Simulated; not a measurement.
ZrRh: stiffness from a series of strains

```yaml
crystal:
  lattice:
    - [3.29500, 0.00000, 0.00000]
    - [0.00000, 3.29500, 0.00000]
    - [0.00000, 0.00000, 3.29500]
  atoms:
    - { symbol: Zr, position: [0.50000, 0.50000, 0.50000] }
    - { symbol: Rh, position: [0.00000, 0.00000, 0.00000] }
```

Atom numbers follow the list: Zr1, Rh2.

Conventional cell: a = 3.295 Å, b = 3.295 Å, c = 3.295 Å, α = 90.00°, β = 90.00°, γ = 90.00°. Zr (atom 1) has 8 Rh at 2.85 Å as nearest neighbours. Around Rh (atom 2) lie 8 Zr at 2.85 Å.

The cell comes from COD entry 1523579, which wasn't checked; take it as a given geometry.

Spin polarisation is left out, and whether a magnetic state lies lower isn't shown here.

Theory: DFT, PBEsol, all-electron LAPW, scalar-relativistic.

Settings: a Γ-centred 11×11×11 k mesh, Fermi–Dirac smearing of 0.05 eV, basis error target 1 meV/atom, no spin polarisation.

The strain is applied along the Cartesian axes of the cell as listed (the other components stay zero). Fractional coordinates are held (clamped ions).

σ is the change of stress from the unstrained cell, whose pressure is -6.11 GPa (positive in compression); in σ tension is positive, so slopes are stress–strain coefficients at that pressure. In a metal the k mesh adds noise.

Only quantities that a quadratic follows smoothly over the whole series are listed; rougher ones are left out.

| εxx = εyy | σzz (GPa) | σxx (GPa) |
| --- | --- | --- |
| -0.0200 | -6.54 | -6.76 |
| -0.0100 | -3.12 | -3.24 |
| 0.0000 | 0.00 | 0.00 |
| 0.0200 | 5.55 | 5.64 |

Task: Fit the series and read off the stiffness at zero strain.

Result: Least-squares fits y = p0 + p1 x + p2 x² to the rows give σzz (GPa): p1 = 302, p2 = -1300; σxx (GPa): p1 = 310, p2 = -1400. So 2 C12 = 302 GPa and C11 + C12 = 310 GPa.

Task: One run, at εxx = εyy = 0.0100, is withheld. Predict its row.

Result: The fits give 2.91, 2.96; the run gave 2.87, 2.96.

Timing: 5 timed runs behind this (inputs of 2 atoms) needed 41 to 49 s of wall time each (median 46 s), on one thread of Arm Neoverse V1. Launch command: `dft run input.yaml --threads 1 --pin off --max-ram 3072MiB --backend cpu --events-out ev --progress --plain --runs-dir out`. The hosts were shared, and the program was a development build.
